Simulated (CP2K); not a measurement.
**LaMg in CP2K: the effect of functional**

Crystal: LaMg.

```
La Mg
1.0
     3.96500    0.00000    0.00000
     0.00000    3.96500    0.00000
     0.00000    0.00000    3.96500
La Mg
1 1
Direct
  0.50000 0.50000 0.50000
  0.00000 0.00000 0.00000
```

Alike in all runs:

* Program: CP2K 2026.2
* Task: atomic charges
* Potentials or basis: GTH_POTENTIALS La GTH-PBE-q11; POTENTIAL_UZH Mg GTH-PBE-q10; TZVP-MOLOPT-SR-GTH, TZVP-MOLOPT-PBE-GTH basis
* Density cutoff: 19048 eV
* k mesh: 7 × 7 × 7
* Occupations: fermi-dirac, width 0.05 eV
* Spin: no spin polarisation

| functional | pressure (GPa) |
| --- | --- |
| PBE | ? |
| LDA | -1.6 |
| PBEsol | -0.3 |
| HLE16 | -6.5 |
| WC | -0.3 |
| RPBE | 2.4 |
| TASK | 5.6 |

Q: What does the run with functional PBE give?

A: Pressure 1.2 GPa.

Caveats: the basis of atomic orbitals isn't converged, which shifts pressures, moduli and gaps; the potentials were made for another functional, which shifts forces and pressure (some runs); the potentials were made for a functional far from this one (some runs).

Run times: 7 timed runs behind this (inputs of 2 atoms) needed 34 s to 1.9 min of wall time each (median 37 s), on one thread of AMD EPYC 9R45 (Zen 5). Launch command: `OMP_NUM_THREADS=1 cp2k.psmp -i lamg_charges.inp -o lamg_charges.out`. The hosts were shared with other jobs.
